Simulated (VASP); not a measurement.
# C: a run that fails (projections on local functions)

C, Fd-3m (no. 227), 2 atoms in the cell. PBEsol, projections on local functions; PAW potentials C (PBE set).

INCAR.step1:
```
SYSTEM = C
PREC = Accurate
ENCUT = 500
EDIFF = 1E-6
ISMEAR = 0
SIGMA = 0.02
LASPH = .True.
LREAL = .False.
ALGO = Normal
NELM = 120
LWAVE = .True.
LCHARG = .False.
NBANDS = 15
KPAR = 2
GGA = PS
```

INCAR.step2:
```
ALGO = None
EDIFF = 1E-6
ENCUT = 500
GGA = PS
ISMEAR = 0
ISTART = 1
LASPH = T
LCHARG = F
LOCPROJ = 1 : sp3 : Pr
LREAL = F
LWAVE = F
NBANDS = 15
NELM = 1
PREC = Accurate
SIGMA = 0.02
```

KPOINTS:
```
Automatic mesh
0
Gamma
  9 9 9
  0 0 0
```

POSCAR:
```
C
1.0
    0.0000000000      1.7833700000      1.7833700000
    1.7833700000      0.0000000000      1.7833700000
    1.7833700000      1.7833700000      0.0000000000
C
2
Direct
    0.7500000000      0.7500000000      0.7500000000
    0.5000000000      0.5000000000      0.5000000000
```

Commands (each step's output is kept before the next begins):
```
cat potpaw_PBE.64/C/POTCAR > POTCAR
cp INCAR.step1 INCAR
mpirun -np 2 vasp_std > vasp.out
cp INCAR.step2 INCAR
mpirun -np 1 vasp_std > vasp.out
```

VASP's last message:
```
LPRJ_READER ERROR: function: 1 is not a simple spherical harmonic L= -3
```

## What went wrong?

Cause: hybrid orbitals asked of PAW projectors.

Changes that mend it:
```
(step 2)
- LOCPROJ = 1 : sp3 : Pr
+ LOCPROJ = "1 2 : s : Pr
1 2 : p : Pr"
```
